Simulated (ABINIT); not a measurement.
Runs of ABINIT 10.8.3 (patched build) on MgAu. Symmetry: Pm-3m, No. 221, cubic system. Conventional cell: a = 3.259 Å, b = 3.259 Å, c = 3.259 Å, α = 90.00°, β = 90.00°, γ = 90.00°. Au (site symmetry m-3m) is surrounded by 8 Mg at 2.82 Å. Around Mg (site symmetry m-3m) lie 8 Au at 2.82 Å. 

```csv
task,level,potentials or basis,k mesh,cutoff (eV),smearing,stop of the response cycle (tolvrs),acoustic sum rule (asr),bands in the sums,broadening (eV),scissor shift (eV),gap on the mesh (eV),pressure (GPa)
single point,LDA,PseudoDojo NC SR LDA v0.4.1 standard,6 × 6 × 6,1088,fermi-dirac 0.05 eV,-,-,-,-,-,none,-3.2
single point,PBEsol,PseudoDojo NC SR PBEsol v0.4.1 standard,6 × 6 × 6,1034,fermi-dirac 0.05 eV,-,-,-,-,-,none,-0.2
phonons,LDA,PseudoDojo NC SR LDA v0.4.1 standard,10 × 10 × 10,1088,methfessel-paxton 0.136 eV,1e-08,1,-,-,-,none,-3.6
optical spectrum,LDA,PseudoDojo NC SR LDA v0.4.1 standard,"12 × 12 × 12, shifted",1088,fermi-dirac 0.1 eV,-,-,20,0.2,0,-,-3.6
optical spectrum,PBEsol,PseudoDojo NC SR PBEsol v0.4.1 standard,"12 × 12 × 12, shifted",1034,methfessel-paxton 0.2 eV,-,-,26,0.1,0,-,(a)
```

Alike in all rows: no spin polarisation; cell as given.

Task: Estimate the missing entries.

Result: (a) -0.7.

Caveats: the intraband (Drude) term is left out (some runs); spectra need much finer meshes, so this one isn't converged (some runs); the cell is more than 3 GPa from zero pressure, which shifts response properties (some runs).

A k mesh can miss the band edges, and the runs leave out spin-orbit coupling on Au.

A gap of «none» marks a metal or a gap under the smearing width.

Not every run made on this cell is shown here.

Time and hardware: 5 timed runs behind this took 26 s to 11 min of wall time each (median 4.4 min), on one thread of Arm Neoverse V1 or Intel Xeon at 2.5 GHz (Skylake/Cascade Lake). Among them: LDA single point (2 atoms), 26 s; PBEsol single point (2 atoms), 63 s; LDA phonon run, 7.5 min. The times give a sense of scale, and aren't a controlled comparison. The hosts were shared, so the times are rough.
